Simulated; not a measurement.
## Axial (c/a) deformation path in Sc2CCl2

Computed with an electronic-structure code, DFT PBE+D3(BJ), scalar-relativistic, plane waves, PAW. The runs took a 420 eV cutoff, a Γ-centred 12×12×4 mesh and Gaussian smearing (0.05 eV). No spin polarisation. Energies are free energies at this smearing, counted from the undisturbed cell; pressure is positive in compression.

Zero of the scan (as given, not relaxed at this level; it stands at -1.8 GPa, and it needn't be the usual structure):

```yaml
crystal:
  lattice:
    - [3.44393, 0.00000, 0.00000]
    - [-1.72196, 2.98253, 0.00000]
    - [0.00000, 0.00000, 10.07122]
  atoms:
    - { symbol: Sc, position: [0.66667, 0.33333, 0.62214] }
    - { symbol: Sc, position: [0.33333, 0.66667, 0.37786] }
    - { symbol: C, position: [0.00000, 0.00000, 0.50000] }
    - { symbol: Cl, position: [0.66667, 0.33333, 0.21250] }
    - { symbol: Cl, position: [0.33333, 0.66667, 0.78750] }
```

At fixed volume and fractional coordinates, lengths along (0.000, 0.000, 1.000) are scaled against those across it; ρ is that ratio over its starting value.

(ρ, ΔE (meV/atom)): (0.850, 119.1), (0.920, 35.4), (1.000, 0.0), (1.100, 44.0), (1.200, 178.7)

Cost: 5 of the runs behind this (PBE+D3(BJ) single point; inputs of 5 atoms) needed 7.2 to 8.1 s of wall time each (median 7.5 s), on one thread (processor not recorded). Launch command: `dft run input.yaml --threads 1 --pin off --max-ram 1228MiB --backend cpu --events-out ev --progress --plain --runs-dir out`. The program was a development build.
